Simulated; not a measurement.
# What is wrong with this input? (Mo$_{2}$N)

Intended: Mo$_{2}$N, r2SCAN, plane waves and PAW. The input:

```yaml
crystal:
  lattice:
    - [1.4407811828, 0.8318354038, 5.0020960731]
    - [-1.4407811828, 0.8318354038, 5.0020960731]
    - [0.0, -1.6636708075, 5.0020960731]
  atoms:
    - { symbol: Mo, position: [0.0, 0.0, 0.0] }
    - { symbol: Mo, position: [0.75710852, 0.75710852, 0.75710852] }
    - { symbol: "N", position: [0.24289148, 0.24289148, 0.24289148] }
basis:
  ecutwfc: 500
kpoints:
  mp_grid: { grid: [18, 18, 18] }
hamiltonian:
  xc: r2scan
scf:
  occupations: { method: gaussian, width: 0.1 }
  max_iter: 68
output:
  forces: true
  stress: true
  eigenvalues: true
```

Command:

```bash
dft run input.yaml --threads 1 --pin off --max-ram 2560MiB --backend cpu --events-out ev --progress --plain --runs-dir out
```

The program printed (HF is the Harris–Foulkes energy, dr2 the density residual in eV):

```text
Crystal: 3 atoms, lattice volume = 35.970 Å³
Basis set: ecut = 500 eV, 895 PW (Γ), FFT grids on a1−a3, a2−a3, a3, exchange–correlation on 96×96×160 points (64 copies of the dense FFT grid, shifted against one another)
Bands: 21, of which v1, the nominal top of the filled ones, is band 17 counted from 1 (16 counted from 0)
Symmetry: 6 space group operations
Space group: R3m (ITA 160), of the structure as read, at distance tolerance 3.3e-5 Å
k-points: 580 of 5832 (time reversal used)
PAW frozen core: Mo, regenerated for the run's functional (the file was generated under x = pbe(κ = 0.804, μ = 0.2195), c = pbe(β = 0.0667))
PAW frozen core: N, regenerated for the run's functional (the file was generated under x = pbe(κ = 0.804, μ = 0.2195), c = pbe(β = 0.0667))
Initial density: superposition of atomic densities, corrected by the library's trained network
SCF iter   1: HF=-10313.792250 eV  Δρ=2.84e-2  dr2=3.74e-1  dr2_τ=1.78e-1
SCF iter   2: HF=-10313.799872 eV  Δρ=1.63e-2  dr2=1.12e-1  dr2_τ=1.10e-2
SCF iter   3: HF=-10313.789674 eV  Δρ=8.34e-3  dr2=4.37e-2  dr2_τ=1.76e-3
SCF iter   4: HF=-10313.787718 eV  Δρ=3.37e-3  dr2=4.60e-3  dr2_τ=8.95e-4
   ...
SCF iter   7: HF=-10313.787899 eV  Δρ=1.26e-4  dr2=1.11e-5  dr2_τ=3.02e-7
SCF iter   8: HF=-10313.787901 eV  Δρ=1.59e-5  dr2=1.32e-7  dr2_τ=6.40e-9
SCF iter   9: F=-10313.787901 eV  HF=-10313.787901 eV  Δρ=3.99e-6  dr2=6.11e-9  dr2_τ=6.58e-10
SCF 1 converged in 9 iterations: F = -10313.787901 eV  dr2 = 6.11e-9
SCF converged after 9 iterations
Free energy (F): -10313.787901 eV
E sigma→0 (E₀):  -10313.780877 eV
Entropy (-TS):   -0.014048 eV (-4.683 meV/atom)
Fermi energy:    19.913265 eV
--- Forces (eV/Å), atoms counted from 1 ---
  atom   1  Mo     0.00000000    -0.00000000   -16.06851290
  atom   2  Mo     0.00000000     0.00000000    15.93236048
  atom   3  N      0.00000000     0.00000000     0.13620272
--- Stress (GPa, compression-positive) ---
       77.229247       0.000000       0.000000
        0.000000      77.229247      -0.000000
        0.000000      -0.000000      68.238534
  P = ⅓ Tr σ = 74.2323 GPa (742.323 kbar)
```

Problem. Which fault does the input hold?
A. A charge on a gapped cell under fixed occupations
B. An atom listed twice
C. Two atoms' positions swapped
D. Fixed occupations on a metal
E. A functional's name that the program doesn't know

Solution. C. Two unlike atoms sit on each other's sites. The cure is the atoms on their own sites.

Fix (which also takes the iteration limit of the reference run):

```diff
 crystal:
   atoms:
-    - { symbol: Mo, position: [0.0, 0.0, 0.0] }
+    - { symbol: Mo, position: [0.24289148, 0.24289148, 0.24289148] }
-    - { symbol: "N", position: [0.24289148, 0.24289148, 0.24289148] }
+    - { symbol: "N", position: [0.0, 0.0, 0.0] }
 scf:
-  max_iter: 68
```

Result of the mended run: a pressure of -0.94 GPa, a largest force of 0.013 eV/Å, no gap. The faulty run's energy lay 2.38 eV per atom higher.

The mended run took 47 s on 1 thread of Intel(R) Xeon(R) Platinum 8259CL CPU @ 2.50GHz (Skylake/Cascade Lake), with other jobs on the host, peak memory 0.82 GiB.